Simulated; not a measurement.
# YTl: the effect of target pressure

YTl:

```
Tl Y
1.0
     3.75100    0.00000    0.00000
     0.00000    3.75100    0.00000
     0.00000    0.00000    3.75100
Tl Y
1 1
Direct
  0.00000 0.00000 0.00000
  0.50000 0.50000 0.50000
```

Alike in all runs:

- Program: an electronic-structure code
- Task: relaxation of cell and atoms
- Functional: PBEsol
- Potentials or basis: built-in PAW
- Cutoff: 420 eV (not typed: the program's choice for these potentials)
- k mesh: 7 × 7 × 7
- Occupations: fermi-dirac, width 0.05 eV
- Spin: no spin polarisation

Each run relaxes the cell or the atoms first.

| target pressure | relaxed volume (Å³/atom) |
| --- | --- |
| 0 GPa | 26.05 |
| 2 GPa | 25.27 |
| 5 GPa | 24.32 |
| 10 GPa | 23.04 |
| 20 GPa | ? |
| 30 GPa | 20.05 |

Problem. What does the run with target pressure 20 GPa give?

Solution. Relaxed volume 21.28 Å³/atom.

Worked out: In Murnaghan's law V^(-B') rises as a straight line in P. The other rows fit best with B' = 4.3, V0 = 26.05 Å³/atom and B0 = 62 GPa, which gives 21.28 Å³/atom at 20 GPa, against the run's 21.28.

Caveats: the plane-wave basis is chosen anew once the cell has moved, so the energies of steps on either side of that aren't comparable; the PAW data sets come from PBE, with cores solved anew for the run's functional, which leaves a small shift of forces and pressure; the volume moved by over 15 % (some runs).

Cost: 6 timed runs behind this (PBEsol cell relaxation; inputs of 2 atoms) took 2.2 to 3.6 s of wall time each (median 2.8 s), on 2 threads of Arm Neoverse V2. Launch command: `dft run input.yaml --threads 2 --pin off --max-ram 5632MiB --backend cpu --events-out ev --progress --plain --runs-dir out`. The hosts were shared with other jobs. The program was a development build.
